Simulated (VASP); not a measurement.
ZrS: relaxation of cell and atoms with PBE+D3(BJ)

ZrS:

```
CELL_PARAMETERS angstrom
0.00000 2.61426 2.61426
2.61426 0.00000 2.61426
2.61426 2.61426 0.00000
ATOMIC_POSITIONS crystal
Zr 0.00000 0.00000 0.00000
S 0.50000 0.50000 0.50000
```

```yaml
Program: VASP 6.6.1
Task: relaxation of cell and atoms
Functional: PBE
Dispersion: D3(BJ)
Potentials_or_basis: VASP PAW PBE potentials, release 64 (Zr_sv, S)
Cutoff: 600 eV
k_mesh: 14 × 14 × 14
Occupations: gaussian, width 0.1 eV
Spin: no spin polarisation
Dipole_correction: no
Further_INCAR_settings: ALGO = Normal; EDIFF = 1e-06; IBRION = 2; EDIFFG = -0.005; NSW = 70; ISIF = 3
```

```json
{
  "Relaxed volume": "17.26 Å³/atom",
  "Relaxed cell": "a = 3.655 Å, b = 3.655 Å, c = 3.655 Å, α = 60.00°, β = 60.00°, γ = 60.00°",
  "Space group after relaxing (to 0.05 Å)": "Fm-3m (No. 225)",
  "Energy gained by relaxing": "9.1 meV/atom",
  "Ionic steps": "3",
  "Pressure after relaxing": "0.0 GPa",
  "Dispersion energy per atom": "-0.523 eV"
}
```

Step by step:
```
step  energy change (eV)  largest force (eV/Å)  pressure (GPa)  volume (Å³)
   1              0.0000                0.0000           -4.64        35.73
   2              0.0095                0.0000            6.59        33.12
   3             -0.0182                0.0000           -0.04        34.53
```

Final structure:
```
Zr S
1.0
     0.00000    2.58457    2.58457
     2.58457    0.00000    2.58457
     2.58457    2.58457    0.00000
Zr S
1 1
Direct
  0.00000 0.00000 0.00000
  0.50000 0.50000 0.50000
```

Levels at points of the mesh, in eV from the Fermi level:
| k point | band 5 | band 6 | band 7 | band 8 | band 9 | band 10 | band 11 | band 12 | band 13 |
| --- | --- | --- | --- | --- | --- | --- | --- | --- | --- |
| (0.00, 0.00, 0.00) | -16.09 | -3.58 | -3.58 | -3.58 | -1.46 | -1.46 | -1.46 | -0.74 | -0.74 |
| (0.50, 0.00, 0.00) | -14.38 | -8.27 | -6.18 | -6.18 | 1.56 | 1.56 | 1.92 | 1.94 | 5.92 |
| (0.50, 0.50, 0.00) | -15.22 | -6.37 | -4.54 | -4.54 | -3.66 | 0.52 | 2.51 | 2.51 | 3.02 |

Wall time 78 s on 1 thread of AMD EPYC 9R45 96-Core Processor (Zen 5), on a shared host, peak memory 0.2 GiB.

Caveat: the bands computed are all filled at some k points, so no gap is given.
